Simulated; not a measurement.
# AgCl: energy above lowest point and pressure against volume scale

Results calculated with an electronic-structure code, not measured. Free energy against uniform scaling of the volume at fixed shape and fractions; periodic cell, basis, potentials, k mesh and filling as listed.

The cell before it is scaled or strained (space group Pm-3m, No. 221):
```
cell vectors (Å)
   3.4454     0.0000     0.0000
   0.0000     3.4454     0.0000
   0.0000     0.0000     3.4454
atoms (fractions of the cell vectors)
Ag  0.00000  0.00000  0.00000
Cl  0.50000  0.50000  0.50000
```

Settings of every row: functional PBE; dispersion none; potentials PAW; wave cutoff 517.02 eV; density cutoff 2068.1 eV; k mesh 5x5x5; k shift 0x0x0; occupations fixed; smearing width 0 eV; spin none.

Limits: the cell comes from a prototype or a list of computed structures and needn't be the stable phase.

| row | volume scale | V (Å³/atom) | energy above lowest point (meV/atom) | pressure (GPa) |
| --- | --- | --- | --- | --- |
| 1 | 0.9406 | 19.235 | 7.3 | 2.67 |
| 2 | 0.9703 | 19.842 | 0.7 | 0.92 |
| 3 | 1 | 20.45 | 0 | -0.53 |
| 4 | 1.0297 | 21.057 | ? | ? |
| 5 | 1.0594 | 21.665 | 12.8 | -2.71 |

Question: what energy above lowest point and pressure should row 4 give?

Worked fit of energy above lowest point. Take u = (V_r/V)^(2/3) − 1 with V_r = 20.146 Å³ an atom, which is twice the finite (Eulerian) strain; such expansions in the strain, on which the Birch-Murnaghan equation of state is built, carry the rest volume and the bulk modulus. The shown rows have u = 0.03133, 0.01019, -0.00994, -0.04731. Least squares give energy above lowest point = −0.32 + 35.6 × u + 6618 × u² meV/atom; a straight line predicts inner rows, each left out in turn, worse (root mean square 6.4 against 0.057 meV/atom). All shown rows lie on it to the printed digit. Its lowest point lies at u = -0.0027, or V = 20.23 Å³ an atom, and the curvature there gives the bulk modulus at fixed shape and fractions, B = (4/9)(1 + u)² E″(u)/V = 46.3 GPa. The withheld row has u = -0.02905, so the fit gives −0.32 + 35.6 × (-0.02905) + 6618 × (-0.02905)² = 4.2 meV/atom.

The calculation gave 4.3 meV/atom. The fit lies 0.1 meV/atom (2.3 % of the value, 0.78 % of the column's range) below it, one unit of the last digit.

Worked fit of pressure. Take u = (V_r/V)^(2/3) − 1 with V_r = 20.146 Å³ an atom, which is twice the finite (Eulerian) strain; such expansions in the strain, on which the Birch-Murnaghan equation of state is built, carry the rest volume and the bulk modulus. The shown rows have u = 0.03133, 0.01019, -0.00994, -0.04731. Least squares give pressure = 0.161 + 72.32 × u + 245.9 × u² GPa; a straight line predicts inner rows, each left out in turn, worse (root mean square 0.24 against 0.0079 GPa). All shown rows lie on it to the printed digit. The pressure vanishes at u = -0.0022, or V = 20.21 Å³ an atom, and there the bulk modulus at fixed shape and fractions is B = −V dP/dV = (2/3)(1 + u) dP/du = 47.4 GPa. The withheld row has u = -0.02905, so the fit gives 0.161 + 72.32 × (-0.02905) + 245.9 × (-0.02905)² = -1.73 GPa.

The calculation gave -1.72 GPa. The fit lies 0.01 GPa (0.19 % of the column's range) below it, one unit of the last digit.

Run times: 5 timed runs behind this (inputs of 2 atoms) needed 0.36 to 0.43 s of wall time each (median 0.39 s), on one thread (processor not recorded). The program was a development build.
